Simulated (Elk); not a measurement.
TbTe: levels along high-symmetry lines

```
Tb Te
1.0
     0.00000    3.05500    3.05500
     3.05500    0.00000    3.05500
     3.05500    3.05500    0.00000
Tb Te
1 1
Direct
  0.00000 0.00000 0.00000
  0.50000 0.50000 0.50000
```

Atoms are numbered in the order listed.

The cell comes from COD entry 1539731, which wasn't checked; take it as a given geometry.

Semilocal functionals without a Hubbard term describe localised f shells poorly; where the shell is localised, the real material differs.

Runs of this kind can end on a higher state of the open shell or of the magnetic order, so this needn't be the ground state of the method.

No spin–orbit coupling, which matters for the heavy atoms here.

These are results of DFT, PBE, all-electron APW+lo, Dirac cores, scalar-relativistic bands (Elk 11.2.3 with local patches), not measurements.

Sampling and basis: a Γ-centred 8×8×8 k mesh, Fermi–Dirac smearing of 0.0816 eV, R·Kmax = 8 on the mean sphere radius, lmax = 10, spin-polarised from start moments Tb1 up, ending with a cell moment of 5.53 μB; no run of a second program bears this one out, and levels, gaps and moments can depend on Elk's basis and start.

Points in fractions of the reciprocal vectors of this cell: Γ (0, 0, 0), X (0.5, 0, 0.5), U (0.625, 0.25, 0.625), K (0.375, 0.375, 0.75), L (0.5, 0.5, 0.5), W (0.5, 0.25, 0.75). The path joins them by straight lines in the order Γ–X–U–K–Γ–L–W–X; legs that retrace an earlier one aren't tabulated. Energies are in eV from the Fermi level.

(1) List the spin-down levels at Γ between -8 and 6 eV.

(2) List the spin-up levels at Γ between -8 and 6 eV.

(3) List the spin-down levels at U between -8 and 6 eV.

(4) What is the band gap?

Answers

(1) -2.14 (×3), 0.05, 0.20 (×3), 0.59 (×6), 1.43, 1.44, 1.93, 5.93.

(2) -4.13 (×3), -4.01, -3.90 (×3), -1.54 (×3), 0.18 (×3), 0.89, 0.90, 1.79, 5.86.

(3) -4.44, -4.28, -3.37, -0.27, 0.08, 0.09, 0.13, 0.13, 0.21, 0.24, 0.70, 3.31, 3.54, 3.75, 4.09, 5.24.

(4) none: bands cross the Fermi level, a metal.

The Elk run behind this (2 atoms in its input) needed 5.7 min (wall time) on one thread (processor not recorded).
